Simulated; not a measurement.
## Structures of As2Pt: which is lowest?

Plane-wave DFT with scalar-relativistic PAW potentials, cutoff 420 eV, Γ-centred meshes chosen by cell and gap, Gaussian smearing with energies taken to zero width. Every cell was relaxed (cell and atoms) in a run of its own, within the symmetry of its start. Functional: PBEsol.

Relaxed structures (starts from databases or built by putting these elements on another compound's sites):
A. P-3m1, 3 atoms in the computed cell, a = 3.577 Å, c = 4.887 Å; sites (symmetry × multiplicity) Pt -3m. × 1, As 3m. × 2; start: built
B. Pa-3, 12 atoms in the computed cell, a = 5.981 Å; sites (symmetry × multiplicity) As .3. × 8, Pt .-3. × 4; start: database

Task: Rank them by energy. Could pressure change the order?

Result:
```tsv
structure	group	E − E(lowest) (meV/atom)	V (Å³/atom)	gap on mesh (eV)
B	Pa-3	0.0	17.83	0.27
A	P-3m1	337	18.05	0.00
```

B is lowest, 337 meV/atom under A. The lowest is also the densest of these, so pressure wouldn't bring one of the others in at first order. Other structures may lie lower than all of these, and vibrations aren't counted.

Spin-orbit coupling is left out, which matters for the bands of heavy elements.

Timing: of two timed runs behind this (PBEsol cell relaxation; inputs of 3 to 12 atoms), the shorter took 50 s of wall time and the longer 66 s, on 1 to 4 threads of Intel Xeon Platinum 8375C (Ice Lake) or Intel Xeon at 2.5 GHz (Skylake/Cascade Lake). The hosts were shared, and the program was a development build.
